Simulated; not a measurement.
**NbRu: convergence with k mesh**

Input of the first run (k mesh 3 × 3 × 3); the others differ in this setting and in those tied to it:

File input.yaml:

```yaml
crystal:
  lattice:
    - [3.184, 0.0, 0.0]
    - [0.0, 3.184, 0.0]
    - [0.0, 0.0, 3.184]
  atoms:
    - { symbol: Ru, position: [0.5, 0.5, 0.5] }
    - { symbol: Nb, position: [0.0, 0.0, 0.0] }
hamiltonian:
  xc: r2scan
  pseudopotentials: { kind: paw }
kpoints:
  mp_grid: { grid: [3, 3, 3] }
scf:
  occupations: { method: cold, width: 0.1 }
output:
  forces: true
  stress: true
  eigenvalues: true
```

Potentials or basis: built-in PAW.

Command:

```console
$ dft run input.yaml --threads 2 --pin off --max-ram 5632MiB --backend cpu --events-out ev --progress --plain --runs-dir out
```

Hardware: 2 threads of Arm Neoverse V2, on a shared host.

Problem. The values tried are 3 × 3 × 3, 4 × 4 × 4, 5 × 5 × 5, 6 × 6 × 6, 8 × 8 × 8, 9 × 9 × 9, 11 × 11 × 11, 14 × 14 × 14, loosest first. From which on does the pressure stay within 0.1 GPa of the tightest run that finished?

Solution. From 9 × 9 × 9 on.

```
      k mesh  energy less the tightest run, at zero smearing (meV/atom)  pressure (GPa)  SCF cycles  CPU time (s)  peak memory (GiB)
   3 × 3 × 3                                                    -136.49           -6.60           8           1.2               0.33
   4 × 4 × 4                                                      49.69           -4.74           8           1.5               0.33
   5 × 5 × 5                                                     -20.10           -6.01           8           1.5               0.33
   6 × 6 × 6                                                       0.68           -5.11           8           2.2               0.34
   8 × 8 × 8                                                       8.35           -5.32           7           2.8               0.36
   9 × 9 × 9                                                      -0.46           -5.69           7           2.7               0.36
11 × 11 × 11                                                      -2.74           -5.69           7           3.8               0.38
14 × 14 × 14                                                       0.00           -5.73           7           7.2               0.42
```

Not settled before the last step: the energy (to 1 meV/atom). Meshes of other sizes hit other points, so gaps and Fermi surfaces needn't settle smoothly. The tightest run that finished is the yardstick and may itself not be fully converged.

Caveat, for the tightest run too: the PAW data sets come from PBE, with cores solved anew for the run's functional, which leaves a small shift of forces and pressure.
